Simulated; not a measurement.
**TiCo3: how the energy converges with the cutoff**

TiCo3, P1, a = 3.660 Å, b = 3.646 Å, c = 3.600 Å, α, β, γ = 90.1°, 90.2°, 87.6°. The program: PBE, PAW, cutoff varied, Γ-centred 8×8×8 mesh on 4 atoms, Gaussian smearing 0.10 eV; collinear spin, largest moment 1.1 μB. Single points at one geometry with displaced atoms, the cutoff alone changed; ΔE is the energy at zero smearing over the run at 600 eV. The runs up to 350 eV lie under the cutoff recommended for these PAW datasets.

```
cutoff (eV)  ΔE (meV/atom)
        200       17823.25
        250        3378.72
        300         461.44
        350          41.50
        420              ?
```

Q: Assume ΔE falls exponentially with the cutoff, fit y = ln ΔE against x, the cutoff in eV, to the other rows, and predict the missing value.

A: y = 9.788, 8.125, 6.134, 3.726. Means x = 275.0, y = 6.9432; Σ(Δx)² = 12500, ΣΔxΔy = -504.4; the slope is their ratio. y = 18.04 − 0.04035 x, a factor of ten per 57 eV. At 420 eV this gives ΔE = 2.98 meV/atom. The run gave 2.96, a ratio of 1.01. Between neighbouring rows the decay runs from a factor of ten per 48 eV to one per 69 eV, so one exponential is only a rough guide.

Cost: 6 runs of about 29 core-minutes in all, on Intel Xeon Processor @ 2.50GHz (Skylake/Cascade Lake) (shared hosts).